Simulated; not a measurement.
**Si2Mo: the effect of functional**

Si2Mo:

```
Mo Si
1.0
    -1.61060    1.61060    3.95653
     1.61060   -1.61060    3.95653
     1.61060    1.61060   -3.95653
Mo Si
1 2
Direct
  0.00000 0.00000 0.00000
  0.66700 0.66700 0.00000
  0.33300 0.33300 0.00000
```

The cell isn't the ideal one: volume scaled by 1.02.

Alike in all runs:

```yaml
Program: an electronic-structure code
Task: single point
Potentials_or_basis: all-electron LAPW, scalar-relativistic
Basis_error_allowed: 0.002 eV/atom
k_mesh: 12 × 12 × 12
Occupations: fermi-dirac, width 0.05 eV
Spin: no spin polarisation
```

**Question.** One run gave: pressure -6.7 GPa; largest force 0.36 eV/Å. Which functional did it use?
A. LDA
B. PBEsol
C. r2SCAN

**Answer.** B.

```csv
functional,cutoff,pressure (GPa),largest force (eV/Å)
LDA,201 eV (chosen from the basis error),-9.9,0.40
PBEsol,201 eV (chosen from the basis error),-6.7,0.36
r2SCAN,202 eV (chosen from the basis error),-5.5,0.39
```

Wall times with 3 atoms in the input: LDA single point, 14 s; PBEsol single point, 15 s; r2SCAN single point, 24 s. They ran on 2 threads of Intel Xeon Platinum 8488C (Sapphire Rapids). Each time covers all that its run computed. The hosts were shared, so the times are rough. The program was a development build.
